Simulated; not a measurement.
# SnSe: a single-point run

Aim: a sound single-point run of SnSe. The structure is shown as the input types it.

Computed with an electronic-structure code (density functional or hybrid calculation with the settings of its input, plane waves (as first typed), unless a step's input says otherwise).

8 further runs of the same task are left out: 2 for a known fault of the program, 6 that didn't finish.

**1. Starting point**

The structure is cubic, space group Fm-3m (No. 225). Conventional cell: a = 5.970 Å, b = 5.970 Å, c = 5.970 Å, α = 90.00°, β = 90.00°, γ = 90.00°. Sn (site symmetry m-3m) is surrounded by 6 Se at 2.98 Å. Se (site symmetry m-3m) is surrounded by 6 Sn at 2.98 Å.

Coordinates:

```cif
data_structure
_symmetry_space_group_name_H-M 'Fm-3m'
_symmetry_Int_Tables_number 225
_cell_length_a 5.9698
_cell_length_b 5.9698
_cell_length_c 5.9698
_cell_angle_alpha 90.000
_cell_angle_beta 90.000
_cell_angle_gamma 90.000
_cell_volume 212.75
loop_
_atom_site_label
_atom_site_type_symbol
_atom_site_symmetry_multiplicity
_atom_site_Wyckoff_symbol
_atom_site_fract_x
_atom_site_fract_y
_atom_site_fract_z
_atom_site_occupancy
Sn1 Sn 4 a 0.00000 0.00000 0.00000 1
Se1 Se 4 b 0.50000 0.00000 0.00000 1
```

**2. Running it**

input.yaml

```yaml
crystal:
  lattice:
    - [0.0, 2.9848894912, 2.9848894912]
    - [2.9848894912, 0.0, 2.9848894912]
    - [2.9848894912, 2.9848894912, 0.0]
  atoms:
    - { symbol: Sn, position: [0.0, 0.0, 0.0] }
    - { symbol: Se, position: [0.5, 0.5, 0.5] }
kpoints:
  mp_grid: { grid: [6, 6, 6] }
hamiltonian:
  xc: pbe
scf:
  occupations: { method: cold, width: 1.5 }
  n_extra_bands: 4
output:
  forces: true
  stress: true
  eigenvalues: true
```

Run with:

```sh
$ dft run input.yaml --threads 4 --pin off --max-ram 3686MiB --backend cpu --events-out ev --progress --plain --runs-dir out
```

What happens when this is run?

This run ends as converged. Convergence says nothing about whether the input makes sense.

Look at the input: scf.occupations.method is cold; scf.occupations.width is 1.5. A smearing this wide moves electrons out of filled levels into empty ones.

The test: delete scf.occupations.width (the default then holds) and set scf.occupations.method to fixed.

Of two timed runs behind this (inputs of 2 atoms), the shorter took 0.46 s of wall time and the longer 0.51 s, on 4 threads (processor not recorded). Among them: PBE single point, 0.46 s. The program was a development build.
